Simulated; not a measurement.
# AlClO: moving O off its site

AlClO, Pmmn, a = 3.610 Å, b = 3.620 Å, c = 7.670 Å (as given, not relaxed at this level: -4.1 GPa, forces to 2.82 eV/Å). The structure is a COD entry; whether it is the stable form wasn't checked. The program: PBE+D3(BJ), PAW, 420 eV, Γ-centred 6×6×4 mesh on 6 atoms, Gaussian smearing 0.05 eV; no spin polarisation.

```xyz
6
Lattice="3.6100 0.0000 0.0000 0.0000 3.6200 0.0000 0.0000 0.0000 7.6700" Properties=species:S:1:pos:R:3 pbc="T T T"
Al    0.0000    1.8100    0.5369
Al    1.8050    0.0000    7.1331
Cl    1.8050    1.8100    2.3010
Cl    0.0000    0.0000    5.3690
O     1.8050    1.8100    7.2098
O     0.0000    0.0000    0.4602
```

Atom 5 (O) moves by x along the unit vector (0.000, 1.000, 0.000), with its periodic images; all else is held. y is the free energy of the cell over the start, F the force along the path summed over the moved atoms. Symmetry makes y even in x.

| x (Å) | y (meV) | F (eV/Å) |
| --- | --- | --- |
| -0.3000 | 1531.5 | 12.16 |
| -0.1500 | 330.6 | 4.63 |
| 0.0000 | 0.0 | 0.00 |
| 0.0375 | 19.7 | -1.05 |
| 0.0750 | 79.6 | -2.15 |
| 0.1125 | ? | ? |
| 0.1875 | 531.3 | -6.11 |
| 0.2250 | 791.4 | -7.81 |
| 0.2625 | 1120.8 | -9.81 |

Q: Fit y = c2 x² + c4 x⁴ to the energies of the other rows, give the force constant, and predict energy and force of the missing row.

A: Least squares on the rows shown. y = 13879 x² + 34803 x⁴. The force constant is 2 c2 = 27.8 eV/Å², for the cell as given, at -4.1 GPa (for all images moving together, not for a lone atom). The force −dy/dx at the missing row is -3.32 eV/Å (computed -3.33). At x = 0.1125 the fit asked for gives 181.2 meV. The run gave 181.9 meV, so the fit is 0.7 meV too low, within twice the rms miss on the fitted rows (0.5 meV).

Cost: 9 of the runs behind this (PBE+D3(BJ) single point; inputs of 6 atoms) took 6.4 to 12 s of wall time each (median 11 s), on 2 threads (processor not recorded). Launch command: `dft run input.yaml --threads 2 --pin off --max-ram 2560MiB --backend cpu --events-out ev --progress --plain --runs-dir out`. The program was a development build.
